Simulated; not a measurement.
# GaN with a Ga vacancy: Gradients around a point defect

Defect: a Ga vacancy, cell charge -3, 47 atoms; a supercell of GaN (wurtzite type, P6_3mc) built from a structure deposited in the COD, with the ions relaxed around the defect (PBE).

```xyz
47
Lattice="6.3600 0.0000 0.0000 -4.7700 8.2619 0.0000 0.0000 0.0000 10.3320" Properties=species:S:1:pos:R:3 pbc="T T T"
Ga   -0.0006    1.8315    5.1132
Ga   -1.5571    4.5459   -0.0249
Ga   -1.5884    4.5875    5.1676
Ga   -3.1908    7.4278   -0.0330
Ga   -3.1760    7.3507    5.1725
Ga    3.1803    1.7860   -0.0510
Ga    3.1819    1.8221    5.1724
Ga    1.5625    4.5566   -0.0287
Ga    1.5905    4.5892    5.1642
Ga    0.0010    7.3914   -0.0428
Ga   -0.0042    7.3452    5.1707
Ga    1.5634    0.9429    2.5244
Ga    1.5729    0.9374    7.8280
Ga    0.0014    3.6325    2.5283
Ga   -0.0002    3.6436    7.8041
Ga   -1.5922    6.4255    2.5531
Ga   -1.5913    6.4268    7.7941
Ga    4.7991    0.9374    2.5168
Ga    4.7872    0.9321    7.8280
Ga    3.1814    3.6561    2.5513
Ga    3.1836    3.6640    7.7608
Ga    1.5916    6.4304    2.5538
Ga    1.5898    6.4164    7.7740
N     0.0007    1.8364    2.1033
N    -0.0020    1.8329    7.0634
N    -1.5934    4.5899    1.9487
N    -1.5961    4.5936    7.0995
N    -3.1775    7.3427    1.9469
N    -3.1827    7.3372    7.1060
N     3.1815    1.8324    1.9390
N     3.1822    1.8434    7.0973
N     1.5966    4.5954    1.9453
N     1.5991    4.5862    7.0968
N    -0.0032    7.3322    1.9398
N     0.0016    7.3304    7.1062
N     1.6105    0.9035    4.5274
N     1.6176    0.9175    9.6851
N     0.0014    3.6997    4.5289
N     0.0057    3.7874    9.6536
N    -1.5930    6.4209    4.5170
N    -1.6180    6.4031    9.7248
N     4.7507    0.8982    4.5237
N     4.7301    0.8868    9.6847
N     3.1807    3.6681    4.5133
N     3.1810    3.6697    9.6967
N     1.5927    6.4287    4.5174
N     1.6080    6.4336    9.7083
```

Sites (sets of like atoms) are named by element and the number of their first atom in this list.

The vacancy sits at fractional position (0.1667, 0.2222, 0.0000).

Computed with an electronic-structure code: DFT, PBE, plane waves and PAW, scalar-relativistic, 420 eV cutoff, Γ-centred 4×3×2 k-points, Fermi–Dirac smearing 0.01 eV, cell charge -3.

V_zz is the principal component of the electric field gradient with the largest magnitude, η = (V_xx − V_yy)/V_zz and C_Q = eQV_zz/h.

Moments used: Q(14N) = 20.44 mb; Q(69Ga) = 171.0 mb.

The last gradient column comes from a run on the pure host: its own cell of 4 atoms at the same lattice, PBE, 12×12×7 k-points, ions relaxed with PBE. Small differences can come from the two k-meshes. Its pressure is 7 GPa.

Problem. List the sites by distance from the defect with their parameters.

Solution. The run is not spin-polarised.

```csv
site,atoms alike,distance (Å),to the next image (Å),V_zz (10²¹ V/m²),η,C_Q (MHz),V_zz (η) in the pure host
N37,1,1.97,4.87,-5.21,0.21,-2.58,0.024 (0.00)
N43,1,1.99,4.87,-5.30,0.16,-2.62,0.024 (0.00)
N39,1,2.07,6.54,-5.38,0.12,-2.66,0.024 (0.00)
N24,1,2.10,6.70,-5.38,0.04,-2.66,0.024 (0.00)
Ga13,1,3.09,5.48,-8.27,0.36,-34.2,0.42 (0.00)
Ga19,1,3.09,5.48,-8.31,0.36,-34.4,0.42 (0.00)
Ga18,1,3.09,5.49,-7.61,0.50,-31.5,0.42 (0.00)
Ga12,1,3.10,5.49,-7.50,0.49,-31.0,0.42 (0.00)
Ga14,1,3.10,7.07,-7.73,0.35,-32.0,0.42 (0.00)
Ga9,1,6.06,6.07,1.19,0.94,4.93,0.42 (0.00)
N40,1,6.63,6.63,0.12,0.49,0.061,0.024 (0.00)
```

The nearest sites are listed, then the nearest (where missing) and the farthest of each element: 11 of 47 sites, with |V_zz| up to 7.99 on the others.

Against the pure host, among the host's own atoms, the gradient tensor moves most on Ga19 at 3.09 Å, by 8.70 along its most changed direction (V_zz from 0.42 to -8.31); on N40, the farthest listed (6.63 Å), it moves by 0.14. On Ga18, Ga12, Ga14 and Ga9 the largest value lies along another axis than in the host, so the two V_zz can't be compared directly. On Ga13 and Ga19 the defect's part outweighs the host's, and V_zz turns sign along the same axis.

The defect repeats with the cell of 47 atoms, so it feels its images. Ga9 and N40 lie about as near to a second image as to the first, so V_zz and η there (zeros too) aren't those beside a lone defect. The shape of the repeated cell lowers the symmetry of the defect's site from 3m to 1, so η and the spread among like neighbours partly reflect the cell. A uniform background compensates the cell's charge. With a gap of 0.6 eV on this mesh, small gradients can still move by 0.1 × 10²¹ V/m² or more as the k-mesh gets denser. Where η is near 1 the sign of V_zz means little.

Run times: of two timed runs behind this (inputs of 4 to 47 atoms), the shorter needed 47 s of wall time and the longer 3.7 min, on 1 to 4 threads of Arm Neoverse N1 or Intel Xeon Platinum 8581C (Emerald Rapids). Launch command of the longer: `dft run input.yaml --threads 4 --pin off --max-ram 8192MiB --backend cpu --events-out ev --progress --plain --runs-dir out`. The machines were shared, and the program was a development build.
